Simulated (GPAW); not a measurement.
# PbI2 (P-3m1) in GPAW: single point with LDA

Aim: the single point of PbI2 with LDA.

Everything below comes from runs of GPAW 26.7.0. Logs are shortened: lines on timing, memory, paths and dates and some standing lists are left out, and cuts for length are marked. The log counts tension as positive stress, the text compression.

## Step 1: The crystal as given

Symmetry: P-3m1, No. 164, trigonal system. Conventional cell: a = 4.555 Å, b = 4.555 Å, c = 6.977 Å, α = 90.00°, β = 90.00°, γ = 120.00°. Pb (site symmetry -3m) is surrounded by 6 I at 3.21 Å. Around I (site symmetry 3m) lie 3 Pb at 3.21 Å.

## Step 2: Single point, LDA

File run.py:

```python
from ase import Atoms
from ase.dft.bandgap import bandgap
from ase.io import write
from ase.units import GPa
from gpaw import GPAW, PW

atoms = Atoms(['Pb', 'I', 'I'],
              cell=[[4.555, 0.0, 0.0],
                    [-2.2775, 3.9447457142, 0.0],
                    [0.0, 0.0, 6.977]],
              scaled_positions=[[0.0, 0.0, 0.0],
                                [0.6666666667, 0.3333333333, 0.735],
                                [0.3333333333, 0.6666666667, 0.265]],
              pbc=True)

calc = GPAW(mode=PW(450),
            xc='LDA',
            kpts={'size': (6, 6, 3), 'gamma': True},
            occupations={'name': 'fermi-dirac', 'width': 0.05},
            nbands=25,
            maxiter=120,
            txt='gpaw.txt')
atoms.calc = calc
energy = atoms.get_potential_energy()
forces = atoms.get_forces()
stress = atoms.get_stress()
calc.write('gs.gpw')
write('result.traj', atoms)
print(f'Energy: {energy:.6f} eV')
print('Forces (eV/A):')
print(forces.round(4))
print('Stress (GPa):', (stress / GPa).round(3))
print('Fermi level:', round(calc.get_fermi_level(), 4), 'eV')
print(f'Gap: {bandgap(calc)[0]:.4f} eV, direct: {bandgap(calc, direct=True)[0]:.4f} eV')
```

Potentials or basis: the program's PAW data sets (release 1.2.1) made for this functional, pw.

Started as:

```
$ OMP_NUM_THREADS=1 python run.py
```

gpaw.txt:

```text
__  _  _
 | _ |_)|_||  |
 |__||  | ||/\| - 26.7.0

Input parameters:
  mode=PW(ecut=450.00000000000006),
  kpts=MonkhorstPack(size=(6, 6, 3), gamma=True),
  maxiter=120,
  nbands=25,
  occupations=Occupations(name='fermi-dirac', width=0.05),
  xc=XC(name='LDA')

Diagonalizing LCAO Hamiltonian
Converting LCAO to pw mode

             I

         I

       Pb

Atoms  # Å, Bohr magnetons
|   | symbol |         x |        y |        z |    initial magnetic moments |
|---|--------|-----------|----------|----------|-----------------------------|
| 0 |     Pb |  0.000000 | 0.000000 | 0.000000 | ( 0.0000,  0.0000,  0.0000) |
| 1 |      I |  2.277500 | 1.314915 | 5.128095 | ( 0.0000,  0.0000,  0.0000) |
| 2 |      I | -0.000000 | 2.629830 | 1.848905 | ( 0.0000,  0.0000,  0.0000) |

Unit cell  # Å
| periodic |         x |        y |        z |  lengths |     angles |
|----------|-----------|----------|----------|----------|------------|
|      yes |  4.555000 | 0.000000 | 0.000000 | 4.555000 |  90.000000 |
|      yes | -2.277500 | 3.944746 | 0.000000 | 4.555000 |  90.000000 |
|      yes |  0.000000 | 0.000000 | 6.977000 | 6.977000 | 120.000000 |

Number of symmetries: 12
Symmetry operations  # r_c * U_cc + t_c -> r_c
|    | kind |            matrix            |
|----|------|------------------------------|
|  0 |  σ   |  1, 1, 0,  0,-1, 0,  0, 0, 1 |
|  1 |  S6  |  1, 1, 0, -1, 0, 0,  0, 0,-1 |
|  2 |  E   |  1, 0, 0,  0, 1, 0,  0, 0, 1 |
|  3 |  C2  |  1, 0, 0, -1,-1, 0,  0, 0,-1 |
|  4 |  C2  |  0, 1, 0,  1, 0, 0,  0, 0,-1 |
|  5 |  C3  |  0, 1, 0, -1,-1, 0,  0, 0, 1 |
|  6 |  S6  |  0,-1, 0,  1, 1, 0,  0, 0,-1 |
|  7 |  σ   |  0,-1, 0, -1, 0, 0,  0, 0, 1 |
|  8 |  σ   | -1, 0, 0,  1, 1, 0,  0, 0, 1 |
|  9 |  i   | -1, 0, 0,  0,-1, 0,  0, 0,-1 |
| 10 |  C3  | -1,-1, 0,  1, 0, 0,  0, 0, 1 |
| 11 |  C2  | -1,-1, 0,  0, 1, 0,  0, 0,-1 |

BZ-sampling:
  Number of BZ points: 108
  Number of IBZ points: 17

  Monkhorst-Pack size: [6, 6, 3]
  Monkhorst-Pack shift: [0.08333333333333333, 0.08333333333333333, 0.0]

K-points  # in reciprocal-cell coordinates
|     |                                coordinates |     weight |
|-----|--------------------------------------------|------------|
|   0 | (  0.00000000,   0.00000000,   0.00000000) | 0.00925926 |
|   1 | (  0.00000000,   0.00000000,   0.33333333) | 0.01851852 |
|   2 | (  0.16666667,   0.00000000,  -0.33333333) | 0.05555556 |
|   3 | (  0.16666667,   0.00000000,   0.00000000) | 0.05555556 |
|   4 | (  0.16666667,   0.00000000,   0.33333333) | 0.05555556 |
|   5 | (  0.33333333,  -0.16666667,   0.00000000) | 0.05555556 |
|   6 | (  0.33333333,  -0.16666667,   0.33333333) | 0.11111111 |
|   7 | (  0.33333333,   0.00000000,  -0.33333333) | 0.05555556 |
|   8 | (  0.33333333,   0.00000000,   0.00000000) | 0.05555556 |
|   9 | (  0.33333333,   0.00000000,   0.33333333) | 0.05555556 |
| ... |                                            |            |
|  16 | (  0.50000000,   0.50000000,   0.33333333) | 0.05555556 |

Plane wave coefficients: 2739
Cutoff: 450.00000000000006 eV

Spin-components: 1 (collinear spins)
Bands:           25
Projectors:      16
Spin-degeneracy: 2
Datatype:        complex128

Parallelization:
  kpt:    1
  domain: 1
  band:   1

Density:
  Valence electrons: 28.0
  Components: 1
  Grid points: [24 24 35]
  Charge: 0.0  # |e|

Potential:
  Grid points: [24 24 35]

species:
  Pb:
    name:    Lead
    Z:       82.0
    valence: 14
    core:    68
    charge:  0.0  # [|e|]
    compensation charges:
      type: gauss
      rc: 0.38  # [Å]
      lmax: 2
    cutoffs:
      filter: 2.36  # [Å]
      core: 2.43  # [Å]
    projectors
    | kind |    occ | energy [eV] | rcut [Å] |
    |------|--------|-------------|----------|
    |   6s |  2.000 |     -12.249 |    1.259 |
    |   6p |  2.000 |      -3.713 |    1.275 |
    |   5d | 10.000 |     -21.326 |    1.217 |
    |    s |        |      14.962 |    1.259 |
    |    p |        |      23.498 |    1.275 |
    |    d |        |       5.885 |    1.217 |

    Using partial waves for Pb as LCAO basis

  I:
    name:    Iodine
    Z:       53.0
    valence: 7
    core:    46
    charge:  0.0  # [|e|]
    compensation charges:
      type: gauss
      rc: 0.37  # [Å]
      lmax: 2
    cutoffs:
      filter: 2.06  # [Å]
      core: 2.90  # [Å]
    projectors
    | kind |    occ | energy [eV] | rcut [Å] |
    |------|--------|-------------|----------|
    |   5s |  2.000 |     -17.626 |    1.164 |
    |   5p |  5.000 |      -7.241 |    1.164 |
    |    s |        |       9.585 |    1.164 |
    |    p |        |      19.970 |    1.164 |
    |    d |        |       0.000 |    1.164 |

    Using partial waves for I as LCAO basis

Reference energy: -953737.904088  # eV

eigensolver:
  PPCG
  Converge bands: occupied
  niter=2

density mixing:
  MSR1-Mixer
  Pratt-step length: 0.05
  Maximum mixing coefficient: 0.75
  Old densities: 10
  SVD Regularization: 0.005
  Good broyden scale: 1.0
  Trust region scale: 1.0
  Backstep threshold: 4.0
  History deletion threshold: 6.0
  Fourier metric: weight=20.0, sigma=0.015

occupation numbers:
  Fermi-Dirac:
    width: 0.0500  # eV

poisson solver:
  ecut: 3600.0000000000005  # eV

xc functional:
  name: None

convergence criteria:
- Maximum [total energy] change in last 3 cyles: 0.0005 eV / valence electron
- Maximum integral of absolute [dens]ity change: 0.0001 electrons / valence electron
- Maximum integral of absolute [eigenst]ate change: 4e-08 eV^2 / valence electron
maximum number of iterations: 120

SCF iterations
|iter     | |      energy | eigst |  dens |
|---------|-|-------------|-------|-------|
|iter:   1| |  -10.403179 | -0.33 |       |
|iter:   2| |  -10.363950 | -2.26 | -1.41 |
|iter:   3| |  -10.240366 | -2.25 | -1.46 |
|iter:   4| |  -10.237014 | -4.01 | -1.95 |
|iter:   5| |  -10.236828c| -4.79 | -2.43 |
|iter:   6| |  -10.236803c| -5.90 | -3.14 |
|iter:   7| |  -10.236804c| -6.85 | -3.69 |
|iter:   8| |  -10.236804c| -7.75c| -4.25c|

Converged in 8 steps
Energy contributions relative to reference atoms: (reference = -953737.904088)

Energy contributions:
  Kinetic:          16.737567
  Coulomb:         -17.767427
  Zero:             -0.039747
  External:          0.000000
  Xc:               -9.167197
  Entropy:          -0.000000
  Spinorbit:         0.000000
  ----------------------------
  Free energy:     -10.236804
  Extrapolated:    -10.236804

dipole moment: (-9.675181, -16.757906, -29.639403)  # |e|*Ang

Fermi level: 3.514
Eigenvalues  # (at kpt = [0.000, 0.000, 0.000])
| band index |      eig [eV] | occ [0-2] |
|------------|---------------|-----------|
|          0 |       -13.627 |     2.000 |
|        ... |               |           |
|          6 |        -9.146 |     2.000 |
|          7 |        -4.563 |     2.000 |
|          8 |         1.186 |     2.000 |
|          9 |         1.372 |     2.000 |
|         10 |         1.372 |     2.000 |
|         11 |         1.477 |     2.000 |
[... 8 lines left out ...]
|         20 |        10.292 |     0.000 |
|         21 |        10.292 |     0.000 |
|        ... |               |           |
|         24 |        11.392 |     0.000 |

Gap: 2.184 eV
Transition (v -> c):
  (s=0, k=4, n=13, [0.17, 0.00, 0.33]) -> (s=0, k=1, n=14, [0.00, 0.00, 0.33])
Direct/indirect transitions are different
Direct gap: 2.219 eV
Transition at: (s=0, k=1, n=13, [0.00, 0.00, 0.33])

Forces  # eV/Ang
|        x |        y |        z |
|----------|----------|----------|
| -0.00000 |  0.00000 |  0.00000 |  # Pb   0
|  0.00000 | -0.00000 |  0.07329 |  # I    1
| -0.00000 | -0.00000 | -0.07329 |  # I    2

Stress tensor  # eV/Ang^3
|        x |        y |        z |
|----------|----------|----------|
| 0.008514 | 0.000000 | 0.000000 |
| 0.000000 | 0.008514 | 0.000000 |
| 0.000000 | 0.000000 | 0.008013 |

# Writing to gs.gpw (mode='')
```

Run time: 22 s. Hardware: 1 thread of Arm Neoverse V2, shared host; peak memory 0.17 GiB.

Results:

```yaml
Free_energy: -10.2368 eV
Pressure: -1.3 GPa
Largest_force: 0.073 eV/Å
Band_gap_on_the_k_mesh: 2.18 eV, indirect (least direct gap 2.22 eV)
```

Forces on the atoms (eV/Å):
```
Pb   0.000  0.000  0.000
I    0.000  0.000  0.073
I    0.000  0.000 -0.073
```

Stress tensor (GPa, compression positive):
```
-1.36  0.00  0.00
 0.00 -1.36  0.00
 0.00  0.00 -1.28
```

Caveat: the cutoff is short for stress and forces, so pressures can be off by a GPa or more; spin-orbit coupling is left out, which as a rule narrows the gap of such compounds by several tenths of an eV; an odd mesh through Γ misses points on the zone boundary, where band edges often lie. LDA gaps usually lie below the measured ones, often by a third to a half.
